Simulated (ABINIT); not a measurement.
# MnPt (P4/mmm) in ABINIT: notebook, part 2 of 2

ABINIT 10.8.3 (patched build). Earlier steps stand in the parts before.

## Step 3: Phonons, LDA+U, collinear spin, ferromagnetic start (volume scaled by 0.92)

Contents of run.abi:

```
# Datasets
ndtset 2

# Pseudopotentials
pp_dirpath "./"
pseudos "Pt.LDA_PW-JTH.xml, Mn.LDA_PW-JTH.xml"

# Structure
acell 3*1.0
rprim
     5.2013320330     0.0000000000     0.0000000000
     0.0000000000     5.2013320330     0.0000000000
     0.0000000000     0.0000000000     6.7268110392
ntypat 2
znucl 78 25
natom 2
typat 1 2
chkprim 0
chksymtnons 0
tolsym 1.0e-6
xred
            1/2            1/2            1/2
            0.0            0.0            0.0

# Plane-wave basis
ecut 15.0
pawecutdg 30.0

# k points
ngkpt 8 8 4
nshiftk 1
shiftk 0.0 0.0 0.0

# Exchange and correlation
ixc 7

# Bands and occupations
nband 21
occopt 4
tsmear 0.136 eV

# Spin
nsppol 2
spinat
     0.0000000000     0.0000000000     0.0000000000
     0.0000000000     0.0000000000     4.0000000000

# DFT+U
usepawu 1
lpawu 2 2
upawu 1.0 3.5 eV
jpawu 0.0 0.0 eV
dmatpuopt 1

# SCF cycle
nstep 80

# Output
prteig 0
prtebands 0
prtwf 0
prtden 0
prtpot 0

# Dataset 1: ground state
kptopt1 1
tolvrs1 1.0e-15
prtwf1 1
tolwfr1 1.0e-17
nbdbuf1 3

# Dataset 2: response at q = 0 to atomic displacements
rfphon2 1
rfatpol2 1 2
rfdir2 1 1 1
getwfk2 1
kptopt2 2
nqpt2 1
qpt2 0.0 0.0 0.0
tolvrs2 1.0e-6
```

Contents of mrgddb.in:

```
merged_DDB
MnPt
2
runo_DS1_DDB
runo_DS2_DDB
```

Contents of anaddb.abi:

```
ddb_filepath "merged_DDB"
output_file "anaddb.abo"
outdata_prefix "ana"
asr 1
chneut 0
dipdip 0
dieflag 0
enunit 0
eivec 1
nph1l 1
qph1l 0.0 0.0 0.0 1.0
```

Potentials or basis: JTH PAW LDA v2.0.

On the command line:

```bash
> abinit run.abi > log 2>&1
> mrgddb < mrgddb.in > mrgddb.log 2>&1
> anaddb anaddb.abi > anaddb.log 2>&1
```

run.abo:

```text
.Version 10.8.3 of ABINIT
 DATASET    1 : space group P4/m m m (#123); Bravais tP (primitive tetrag.)
================================================================================
 Values of the parameters that define the memory need for DATASET  1.
     intxc =       0    ionmov =       0      iscf =      17    lmnmax =      18
     lnmax =       6     mgfft =      24  mpssoang =       3    mqgrid =    3001
     natom =       2  nloc_mem =       2    nspden =       2   nspinor =       1
    nsppol =       2      nsym =      16    n1xccc =       1    ntypat =       2
    occopt =       4   xclevel =       1
       mpw =         523          nfft =        9600          nkpt =          45
 PAW method is used; the additional fine FFT grid is defined by:
   mgfftf=        36    nfftf =     26244
================================================================================
================================================================================

 DATASET    2 : space group P4/m m m (#123); Bravais tP (primitive tetrag.)
================================================================================
 Values of the parameters that define the memory need for DATASET  2 (RF).
     intxc =       0      iscf =       7    lmnmax =      18     lnmax =       6
     mgfft =      24  mpssoang =       3    mqgrid =    3001     natom =       2
  nloc_mem =       2    nspden =       2   nspinor =       1    nsppol =       2
      nsym =      16    n1xccc =       1    ntypat =       2    occopt =       4
   xclevel =       1
      nfft =        9600          nkpt =         132
================================================================================
================================================================================

--------------------------------------------------------------------------------
------------- Echo of variables that govern the present computation ------------
--------------------------------------------------------------------------------
 -outvars: echo values of preprocessed input variables --------
            acell      1.0000000000E+00  1.0000000000E+00  1.0000000000E+00 Bohr
              amu      1.95080000E+02  5.49380500E+01
          chkprim           0
      chksymtnons           0
        dmatpuopt           1
             ecut      1.50000000E+01 Hartree
           getwfk1          0
           getwfk2          1
             iscf1         17
             iscf2          7
                       outvar_i_n : Printing only first  50 k-points.
              ixc           7
           jdtset        1    2
                       outvar_i_n : Printing only first  50 k-points.
           kptopt1          1
           kptopt2          2
         kptrlatt        8    0    0      0    8    0      0    0    4
          kptrlen      2.69072442E+01
            lpawu           2       2
            natom           2
            nband1         21
            nband2         21
           nbdbuf1          3
           nbdbuf2          2
           ndtset           2
            ngfft          20      20      24
          ngfftdg          27      27      36
             nkpt1         45
             nkpt2        132
             nqpt1          0
             nqpt2          1
           nspden           2
           nsppol           2
            nstep          80
             nsym          16
           ntypat           2
                       prtocc : prtvol=0, do not print more k-points.
                       1.000000  1.000000  1.000000  1.000000  1.000000  1.000000
                       1.000000  1.000000  1.000000  1.000000  1.000000  1.000000
                       1.000000  0.000000  0.000000  0.000000  0.000000  0.000000
                       0.000000  0.000000  0.000000
                       1.000000  1.000000  1.000000  1.000000  1.000000  1.000000
[... 550 lines left out ...]

--- !DatasetInfo
iteration_state: {dtset: 2, }
dimensions: {natom: 2, nkpt: 132, mband: 21, nsppol: 2, nspinor: 1, nspden: 2, mpw: 523, }
cutoff_energies: {ecut:  15.0, pawecutdg:  30.0, }
electrons: {nelect:   2.50000000E+01, charge:   0.00000000E+00, occopt:   4.00000000E+00, tsmear:   4.99790782E-03, }
meta: {optdriver: 1, rfphon: 1, }
...

 mkfilename : getwfk/=0, take file _WFK from output of DATASET   1.

 Exchange-correlation functional for the present dataset will be:
  LDA: Perdew-Wang 92 LSD fit to Ceperley-Alder data - ixc=7
  J.P.Perdew and Y.Wang, PRB 45, 13244 (1992)

 Real(R)+Recip(G) space primitive vectors, cartesian coordinates (Bohr,Bohr^-1):
 R(1)=  5.2013320  0.0000000  0.0000000  G(1)=  0.1922584  0.0000000  0.0000000
 R(2)=  0.0000000  5.2013320  0.0000000  G(2)=  0.0000000  0.1922584  0.0000000
 R(3)=  0.0000000  0.0000000  6.7268110  G(3)=  0.0000000  0.0000000  0.1486589
 Unit cell volume ucvol=  1.8198617E+02 bohr^3
 Angles (23,13,12)=  9.00000000E+01  9.00000000E+01  9.00000000E+01 degrees
 setup1 : take into account q-point for computing boxcut.

 Coarse grid specifications (used for wave-functions):

 getcut: wavevector=  0.0000  0.0000  0.0000  ngfft=  20  20  24
         ecut(hartree)=     15.000   => boxcut(ratio)=   2.04640

 Fine grid specifications (used for densities):

 getcut: wavevector=  0.0000  0.0000  0.0000  ngfft=  27  27  36
         ecut(hartree)=     30.000   => boxcut(ratio)=   2.02737
--------------------------------------------------------------------------------

 ******************************************
 DFT+U Method used: FLL
 ******************************************

 ==>  initialize data related to q vector <==

 The list of irreducible perturbations for this q vector is:
    1)    idir= 1    ipert=   1
    2)    idir= 3    ipert=   1
    3)    idir= 1    ipert=   2
    4)    idir= 3    ipert=   2

================================================================================

 The perturbation idir=   2  ipert=   1 is
 symmetric of a previously calculated perturbation.
 So, its SCF calculation is not needed.

 The perturbation idir=   2  ipert=   2 is
 symmetric of a previously calculated perturbation.
 So, its SCF calculation is not needed.

--------------------------------------------------------------------------------
 Perturbation wavevector (in red.coord.)   0.000000  0.000000  0.000000
 Perturbation : displacement of atom   1   along direction   1
 Found     4 symmetries that leave the perturbation invariant.
 symkpt : the number of k-points, thanks to the symmetries,
 is reduced to    75 .
[... 230 lines left out ...]
 2DEtotal=    0.5722962841E+01 Ha. Also 2DEtotal=    0.155729752338E+03 eV
    (2DErelax=   -1.5186679251E+03 Ha. 2DEnonrelax=    1.5243908880E+03 Ha)
    (  non-var. 2DEtotal :    5.7229157973E+00 Ha)

================================================================================

 ---- first-order wavefunction calculations are completed ----

 ==> Compute Derivative Database <==

  Dynamical matrix, in cartesian coordinates,
   if specified in the inputs, asr has been imposed
     j1       j2             matrix element
  dir pert dir pert     real part    imaginary part

   1    1   1    1         0.0668877127         0.0000000000
   1    1   1    2        -0.0668877127         0.0000000000

   2    1   2    1         0.0668877127         0.0000000000
   2    1   2    2        -0.0668877127         0.0000000000
[... 10 lines left out ...]
   3    2   3    1        -0.1173907570         0.0000000000
   3    2   3    2         0.1173907570         0.0000000000

  Phonon wavevector (reduced coordinates) :  0.00000  0.00000  0.00000
 Phonon energies in Hartree :
  -1.001250E-07 -1.000976E-07  0.000000E+00  9.253891E-04  9.253891E-04
   1.225687E-03
 Phonon frequencies in cm-1    :
  -2.197490E-02 -2.196888E-02  0.000000E+00  2.030994E+02  2.030994E+02
   2.690073E+02

== END DATASET(S) ==============================================================
================================================================================

 -outvars: echo values of variables after computation  --------
            acell      1.0000000000E+00  1.0000000000E+00  1.0000000000E+00 Bohr
           etotal1    -1.3198622367E+02
           etotal2     5.7229628410E+00
            fcart1    -0.0000000000E+00 -0.0000000000E+00 -0.0000000000E+00
                      -0.0000000000E+00 -0.0000000000E+00 -0.0000000000E+00
            fcart2     0.0000000000E+00  0.0000000000E+00  0.0000000000E+00
                       0.0000000000E+00  0.0000000000E+00  0.0000000000E+00
            rprim      5.2013320330E+00  0.0000000000E+00  0.0000000000E+00
                       0.0000000000E+00  5.2013320330E+00  0.0000000000E+00
                       0.0000000000E+00  0.0000000000E+00  6.7268110392E+00
           strten1    -6.3602389622E-04 -6.3602389622E-04 -3.3296880221E-04
                       0.0000000000E+00  0.0000000000E+00  0.0000000000E+00
           strten2     0.0000000000E+00  0.0000000000E+00  0.0000000000E+00
                       0.0000000000E+00  0.0000000000E+00  0.0000000000E+00
           xangst      1.3762131882E+00  1.3762131882E+00  1.7798375508E+00
                       0.0000000000E+00  0.0000000000E+00  0.0000000000E+00
             xred      5.0000000000E-01  5.0000000000E-01  5.0000000000E-01
                       0.0000000000E+00  0.0000000000E+00  0.0000000000E+00
 Calculation completed.
```

These settings aren't checked as converged: the numbers below hold their error.

What came out:

| Item | Value |
| --- | --- |
| Free energy | -3591.5281 eV |
| Band gap on the k mesh | none (metal or under the smearing width) |
| Net moment | 4.46 μB per cell |
| Site moments | Pt +0.37; Mn +3.90 μB |
| Highest phonon frequency at Γ | 269 cm⁻¹ |

Caveat: the k mesh is coarse (spacing up to 0.44 Å⁻¹), so the values aren't converged; the mesh is coarse for a metal's response; the U is typed as a test and isn't derived for this compound.
